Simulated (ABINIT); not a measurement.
Write the native input for ABINIT 10.8.3 (patched build) that does the following.

| Quantity | Value |
| --- | --- |
| Task | equation of state |
| Functional | PBEsol |
| Potentials or basis | JTH PAW PBE v2.0 |
| Cutoff | 408 eV |
| k mesh | 7 × 7 × 5 |
| Occupations | fermi-dirac, width 0.05 eV |
| Spin | no spin polarisation |
| Fine-grid cutoff | 816.342 eV |

TiSe:

```xyz
4
Lattice="4.1784 0.0000 0.0000 0.0000 4.1784 0.0000 0.0000 0.0000 5.9844" Properties=species:S:1:pos:R:3 pbc="T T T"
Se    0.0000    2.0892    4.5515
Se    2.0892    0.0000    1.4329
Ti    0.0000    0.0000    0.0000
Ti    2.0892    2.0892    0.0000
```

The cell comes from a database or a generator and needn't be the stable form of this composition.

One way to write it, as run:

run.abi

```
ndtset 7
getwfk -1
scalecart1 3*0.9795861087
scalecart2 3*0.9864848297
scalecart3 3*0.9932883884
scalecart4 3*1.0000000000
scalecart5 3*1.0066227096
scalecart6 3*1.0131594038
scalecart7 3*1.0196128224

pp_dirpath "./"
pseudos "Se.GGA_PBE-JTH.xml, Ti.GGA_PBE-JTH.xml"

acell 3*1.0
rprim
     7.8959503809     0.0000000000     0.0000000000
     0.0000000000     7.8959503809     0.0000000000
     0.0000000000     0.0000000000    11.3089204839
ntypat 2
znucl 34 22
natom 4
typat 1 1 2 2
xred
     0.0000000000     0.5000000000     0.7605560000
     0.5000000000     0.0000000000     0.2394440000
     0.0000000000     0.0000000000     0.0000000000
     0.5000000000     0.5000000000     0.0000000000

ecut 15.0
pawecutdg 30.0
pawxcdev 0

kptopt 1
ngkpt 7 7 5
nshiftk 1
shiftk 0.0 0.0 0.0

ixc -116133

nband 22
occopt 3
tsmear 0.00183747

nstep 100
tolvrs 1.0e-9

iomode 3
prtwf 1
prtden 0
prteig 0
prtebands 0
enunit 1
```

Potentials or basis: JTH PAW PBE v2.0.

Command:

```sh
$ abinit run.abi > log 2>&1
```

Results of the run:

```
Equilibrium volume                        : 25.15 Å³/atom
Bulk modulus at fixed shape and positions : 75 GPa
Pressure derivative of the bulk modulus   : 4.4 (rough: it moves with the points fitted)
```

Caveat: pressures at fixed basis lie under the slope of the energies; the cell was scaled at fixed shape and fractional positions, which overstates the stiffness of a crystal with free parameters, most of all of layers and chains; the PAW data sets were made with another functional, which shifts forces and pressure a little; this functional lacks dispersion, which binds the layers, so the pressure and a relaxed spacing across them are unreliable.

Run time: 5.5 min on 1 thread of Arm Neoverse V2, with other jobs on the host, peak memory 0.18 GiB.
